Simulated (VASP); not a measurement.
# TlCl: convergence, band structure

TlCl, Pm-3m (no. 221), 2 atoms in the cell. R2SCAN; PAW potentials Tl_d, Cl (PBE set). VASP 6.6.1.

Wanted: band energies at the path's corners within 0.006 eV; gap on the path within 0.003 eV.

What the run is for: bands; Route: KPOINTS_OPT.

Band energies at the path's corners: the two highest filled and two next bands alone, counted from the valence top.

POSCAR:
```
TlCl
1.0
    3.8340000000      0.0000000000      0.0000000000
    0.0000000000      3.8340000000      0.0000000000
    0.0000000000      0.0000000000      3.8340000000
Tl Cl
1 1
Direct
    0.0000000000      0.0000000000      0.0000000000
    0.5000000000      0.5000000000      0.5000000000
```

The series start from Plane-wave cutoff (eV): 300; k-point mesh: 5 × 5 × 5; k points a path segment: 12; Electronic threshold (eV): 1e-6; Precision mode (PREC): Accurate; Aspherical gradient terms in the spheres (LASPH): yes. Each series keeps the choices made before it, and each single choice may use up half of a tolerance.

## Plane-wave cutoff (eV)

| Plane-wave cutoff (eV) | Band energies at the path's corners, largest deviation (eV) | Gap on the path (eV) | Time (s) |
|---|---|---|---|
| 210 | 0.0152 | 2.4929 | 25 |
| 260 | 0.0068 | 2.5048 | 27 |
| 300 | 0.0045 | 2.5053 | 27 |
| 340 | 0.0032 | 2.5053 | 31 |
| 420 | 0.0014 | 2.5068 | 68 |
| 520 (reference) | 0.0000 | 2.5081 | 92 |

Chosen: 420, the loosest value from which every tighter one stays within half of the tolerance.

## k-point mesh

| k-point mesh | Band energies at the path's corners, largest deviation (eV) | Gap on the path (eV) |
|---|---|---|
| 2 × 2 × 2 | 0.1105 | 2.4135 |
| 3 × 3 × 3 | 0.0070 | 2.5011 |
| 4 × 4 × 4 | 0.0046 | 2.5023 |
| 5 × 5 × 5 | 0.0007 | 2.5068 |
| 6 × 6 × 6 | 0.0003 | 2.5060 |
| 7 × 7 × 7 | 0.0001 | 2.5062 |
| 9 × 9 × 9 (reference) | 0.0000 | 2.5063 |

Chosen: 5 × 5 × 5.

## k points a path segment

| k points a path segment | Band energies at the path's corners, largest deviation (eV) | Gap on the path (eV) | Time (s) |
|---|---|---|---|
| 5 | 0.0000 | 2.5068 | 39 |
| 8 | 0.0000 | 2.5068 | 49 |
| 12 | 0.0000 | 2.5068 | 68 |
| 20 | 0.0000 | 2.5068 | 90 |
| 32 (reference) | 0.0000 | 2.5068 | 137 |

Chosen: 5.

## Electronic threshold (eV)

| Electronic threshold (eV) | Band energies at the path's corners, largest deviation (eV) | Gap on the path (eV) | Time (s) |
|---|---|---|---|
| 0.001 | 0.0228 | 2.5219 | 28 |
| 0.0001 | 0.0057 | 2.5112 | 32 |
| 1e-5 | 0.0028 | 2.5083 | 35 |
| 1e-6 | 0.0013 | 2.5068 | 39 |
| 1e-7 (reference) | 0.0000 | 2.5058 | 42 |

Chosen: 1e-6.

## Precision mode (PREC)

| Precision mode (PREC) | Band energies at the path's corners, largest deviation (eV) | Gap on the path (eV) | Time (s) |
|---|---|---|---|
| SingleN | 0.0012 | 2.5056 | 22 |
| Normal | 0.0016 | 2.5058 | 20 |
| Accurate (reference) | 0.0000 | 2.5068 | 39 |

Chosen: SingleN.

## Aspherical gradient terms in the spheres (LASPH)

| Aspherical gradient terms in the spheres (LASPH) | Band energies at the path's corners, largest deviation (eV) | Gap on the path (eV) | Time (s) |
|---|---|---|---|
| yes | 0.0000 | 2.5056 | 22 |
| no | 0.0001 | 2.5056 | 17 |

Chosen: yes; no other choice that stays within half of the tolerance saves 30 % of the time.

## All choices together

| Input | Band energies at the path's corners, largest deviation (eV) | Gap on the path (eV) | Time (s) |
|---|---|---|---|
| the program's defaults (naive) | 0.0092 | 2.5010 | 6.8 |
| chosen settings | 0.0012 | 2.5056 | 22 |
| reference settings throughout | 0.0000 | 2.5068 | 272 |

The tolerance is met.

## The input

INCAR:
```
SYSTEM = TlCl
ALGO = Normal
EDIFF = 1E-6
EFERMI = MIDGAP
ENCUT = 420
GGA_COMPAT = .False.
ISMEAR = 0
LASPH = .True.
LCHARG = .False.
LMIXTAU = .True.
LREAL = .False.
LWAVE = .False.
METAGGA = R2SCAN
NBANDS = 22
NELM = 120
PREC = SingleN
SIGMA = 0.03
```

KPOINTS:
```
Automatic mesh
0
Gamma
  5 5 5
  0 0 0
```

KPOINTS_OPT:
```
path GXMGRX,MR
5
line-mode
reciprocal
 0.0000000000  0.0000000000  0.0000000000  G
 0.0000000000  0.5000000000  0.0000000000  X

 0.0000000000  0.5000000000  0.0000000000  X
 0.5000000000  0.5000000000  0.0000000000  M

 0.5000000000  0.5000000000  0.0000000000  M
 0.0000000000  0.0000000000  0.0000000000  G

 0.0000000000  0.0000000000  0.0000000000  G
 0.5000000000  0.5000000000  0.5000000000  R

 0.5000000000  0.5000000000  0.5000000000  R
 0.0000000000  0.5000000000  0.0000000000  X

 0.5000000000  0.5000000000  0.0000000000  M
 0.5000000000  0.5000000000  0.5000000000  R
```

Commands:
```
cat potpaw_PBE.64/Tl_d/POTCAR potpaw_PBE.64/Cl/POTCAR > POTCAR
mpirun -np 1 vasp_std > vasp.out
```

Limits: r2SCAN gaps are mostly well below measured ones; spin-orbit coupling is off, though it shifts bands of the heavy elements by a tenth of an eV or more; 5 points a segment give these numbers, but are too few to draw the bands.

The chosen input took VASP 6.6.1 22 s on 1 core (Intel Xeon 6975P-C (Granite Rapids)), a shared host.

## An input that fails: tetrahedra on too few k points

VASP's message: IBZKPT: tetrahedron method fails for NKPT<4. NKPT = 1.

k mesh: 5 × 5 × 5 becomes 1 × 1 × 1.

Changes against the starting input:
```
- ISMEAR = 0
- NELM = 120
+ ISMEAR = -5
+ NELM = 85
```
